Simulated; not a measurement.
# MgCd: a film clamped to a substrate

Computed with DFT PBE, scalar-relativistic, plane waves, PAW. Cutoff 420 eV, Γ-centred 14×14×14 k-points, Gaussian smearing of 0.15 eV. No spin polarisation. Energies are free energies at this smearing, counted from the undisturbed cell; pressure is positive in compression.

The starting cell (as given, not relaxed at this level; it stands at -0.3 GPa, and it needn't be the usual structure):

```
Mg Cd
1.0
     0.00000    2.96791    2.96791
     2.96791    0.00000    2.96791
     2.96791    2.96791    0.00000
Mg Cd
1 1
Direct
  0.50000 0.50000 0.50000
  0.00000 0.00000 0.00000
```

The cell (2 atoms, V0 = 52.29 Å³) is strained by p along both x and y and by q along z, fractional coordinates fixed. τp = (1/V0) ∂E/∂p = (σxx + σyy)(1 + p)(1 + q) and τq = (1/V0) ∂E/∂q = σzz(1 + p)², with tension positive.

| p | q | ΔE (meV/atom) | τp (GPa) | τq (GPa) |
| --- | --- | --- | --- | --- |
| 0.000 | 0.000 | 0.00 | 0.55 | 0.27 |
| -0.040 | 0.000 | 18.77 | -6.77 | -0.73 |
| 0.040 | 0.000 | 20.19 | 5.25 | 1.03 |
| 0.000 | -0.040 | 8.12 | -0.32 | -2.98 |
| 0.000 | 0.040 | 8.79 | 1.38 | 2.24 |

Problem. Get the second derivatives of the energy density.

Solution. Central differences give A = ∂τp/∂p = 150 GPa (C11 + C22 + 2 C12), C = ∂τq/∂q = 65 GPa (C33) and the cross term B = ∂τq/∂p = 21.9 GPa (C13 + C23); ∂τp/∂q = 21.3 GPa must equal B, and any difference shows higher-order terms. Steps this large leave an error of some per cent of A or C in all of these, which can swamp a small B. The ions are clamped. In a cubic crystal C11 = C = 65, C12 = B/2 = 11.0 GPa and A should be 2(C11 + C12) = 153 GPa; the bulk modulus is (C11 + 2 C12)/3 = 29.1 GPa.

Problem. A film of this crystal grows with z along the normal on a substrate that imposes p. How does its thickness respond, and what does the misfit cost?

Solution. Count p and q from the stress-free cell. A free surface needs τq = 0, so q = −(B/C) p = -0.34 p. The energy density left is (A − B²/C) p²/2 = M p², with the biaxial modulus M = 71 GPa; a misfit of 1 % costs 1.17 meV/atom, against 1.23 meV/atom if the thickness were held.

At p = 0.080 the energies along q are 85.5 (q = -0.080), 61.6 (q = -0.040), 64.3 (q = 0.000), 108.8 (q = 0.080) meV/atom.

Problem. Does the linear rule hold at this misfit?

Solution. A parabola through the lowest point and its neighbours has its minimum at q = -0.024, 59.5 meV/atom. With the stress left in the starting cell, τp0 and τq0, linear elasticity gives q = −(τq0 + Bp)/C = -0.031 and E = V0(τp0 p + τq0 q + Ap²/2 + Bpq + Cq²/2)/N = 80.5 meV/atom. The energies differ by more than a tenth, so the quadratic law fails here: the gap holds the anharmonic part, with some error from the wide steps. Cubic terms also shift the vertex of so wide a parabola.

In a metal these slopes depend on the k mesh and the smearing.

Run times: 20 of the runs behind this (PBE single point; inputs of 2 atoms) took 1.6 to 5.5 s of wall time each (median 4.5 s), on one thread (processor not recorded). The program was a development build.
